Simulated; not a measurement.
Crystal: SrCu2As2.

```xyz
5
Lattice="-2.0928 2.0928 5.4109 2.0928 -2.0928 5.4109 2.0928 2.0928 -5.4109" Properties=species:S:1:pos:R:3 pbc="T T T"
Sr    0.0000    0.0000    0.0000
As    0.0000    0.0000    4.0070
As    0.0000    0.0000    6.8149
Cu    0.0000    2.0928    2.7055
Cu    2.0928    0.0000    2.7055
```

The cell is a database's computed one.

- Program: an electronic-structure code
- Task: relaxation of cell and atoms
- Functional: PBEsol
- Potentials or basis: built-in PAW
- Cutoff: 420 eV (not typed: the program's choice for these potentials)
- k mesh: 7 × 7 × 7
- Occupations: fermi-dirac, width 0.05 eV
- Spin: no spin polarisation

At the start: volume 18.96 Å³/atom.

Task: Where does the relaxation end?

Result: It ends after 7 steps and the volume is 18.45 Å³/atom (-2.7 %); space group I4/mmm (No. 139, to 0.05 Å).

The path:
```
step  energy change (eV)  largest force (eV/Å)  volume (Å³)
   1              0.0000                0.0389        94.79
   2             -0.0215                0.1140        92.01
   3             -0.0236                0.0500        92.09
   4             -0.0249                0.0036        92.17
   5             -0.0249                0.0150        92.27
   6             -0.0249                0.0005        92.27
   7             -0.0243                0.0004        92.27
```

Final structure:
```
Sr As Cu
1.0
    -2.05365    2.05365    5.46935
     2.05365   -2.05365    5.46935
     2.05365    2.05365   -5.46935
Sr As Cu
1 2 2
Direct
  0.00000 0.00000 0.00000
  0.37071 0.37071 0.00000
  0.62929 0.62929 0.00000
  0.75000 0.25000 0.50000
  0.25000 0.75000 0.50000
```

Caveat: the plane-wave basis is chosen anew once the cell has moved, so the energies of steps on either side of that aren't comparable; the PAW data sets come from PBE, with cores solved anew for the run's functional, which leaves a small shift of forces and pressure.

Cost: the PBEsol cell relaxation behind this (5 atoms in its input) took 51 s (wall time) on 2 threads of Arm Neoverse V1, with a peak memory of 0.49 GiB. The command was `dft run input.yaml --threads 2 --pin off --max-ram 5632MiB --backend cpu --events-out ev --progress --plain --runs-dir out`. The host was shared, so the time is rough. The program was a development build.
